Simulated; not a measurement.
## LuBrO, a database entry at a rescaled volume

```
Lu Br O
1.0
     3.81364    0.00000    0.00000
     0.00000    3.81364    0.00000
     0.00000    0.00000    8.46283
Lu Br O
2 2 2
Direct
  0.75000 0.75000 0.36724
  0.25000 0.25000 0.63276
  0.25000 0.25000 0.17180
  0.75000 0.75000 0.82820
  0.75000 0.25000 0.50000
  0.25000 0.75000 0.50000
```

Single point with PBE, spin-orbit coupling. Cutoff 420 eV, PAW datasets, 7×7×3 Γ-centred k mesh, fermi-dirac filling (width 0.1 eV).

The state carries no moments; the state need not be the lowest.

**Formation energy.** -2.80 eV an atom against the elements' usual phases (free molecules for gases, crystals otherwise, with no correction for O₂ or N₂), so it is bound against them; other compounds may still compete. Relaxing would lower it.
**Electronic structure.** The gap is 3.95 eV, direct at the points sampled.
**Stress.** The pressure is -1.5 GPa (compression positive), so with the atoms held at these fractions the cell would first shrink. The principal stresses -1.9, -1.9, -0.6 GPa differ, so its shape would change too.
**Band edges.** Within 0.7 eV of the edges, the states project mainly on Br p (55 %) and O p (35 %) below the gap and on Lu d (54 %) and Lu s (26 %) above it.
**Charges.** Bader charges in e: Lu +2.11, Br -0.74, O -1.36. In the mean Lu gives up most and O takes most.

Origin: a database entry at a rescaled volume.

Timing: the run behind this (6 atoms in its input) took 2.2 min of wall time on 2 threads (processor not recorded). The program was a development build.
